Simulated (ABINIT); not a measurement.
Runs of ABINIT 10.8.3 (patched build) on Mg2Ge. Symmetry: Fm-3m, No. 225, cubic system. The conventional cell has a = 6.378 Å, b = 6.378 Å, c = 6.378 Å, α = 90.00°, β = 90.00°, γ = 90.00°. Ge (site symmetry m-3m) is surrounded by 8 Mg at 2.76 Å. Mg (site symmetry -43m) has 4 Ge at 2.76 Å as nearest neighbours. 

```csv
level,potentials or basis,cutoff (eV),fine-grid cutoff,gap on the mesh (eV),pressure (GPa)
r2SCAN,JTH PAW PBE v2.0,707,1306.15 eV,0.59,-0.3
PBEsol,JTH PAW PBE v2.0,599,1197.3 eV,(b),-0.6
PBE,JTH PAW PBE v2.0,599,1197.3 eV,0.29,(c)
TB-mBJ,JTH PAW LDA v2.0,707,1306.15 eV,0.69,-
LDA,JTH PAW LDA v2.0,599,1197.3 eV,0.28,(a)
```

Alike in all rows: task band structure; no spin polarisation; cell as given; k mesh 7 × 7 × 7; smearing fermi-dirac 0.05 eV.

Q: Fill in the values left out.

A: (a) -2.4; (b) 0.23; (c) 0.8.

Caveats: the mesh misses the band edges, which the band path finds closer together; the PAW data sets were made with another functional, which shifts forces and pressure a little (some runs); the constant c of TB-mBJ comes from the pseudo density here, which moves gaps by up to 0.3 eV between sets of potentials (some runs).

A k mesh can miss the band edges, and the runs leave out spin-orbit coupling on Ge.

Wall times with 3 atoms in the input: PBE band structure, 3.3 min; PBEsol band structure, 4 min; LDA band structure, 4.1 min; r2SCAN band structure, 15 min; TB-mBJ band structure, 21 min. They ran on one thread of Intel Xeon Platinum 8259CL (Skylake/Cascade Lake). The times give a sense of scale, and aren't a controlled comparison. The hosts were shared with other jobs, which can slow a run.
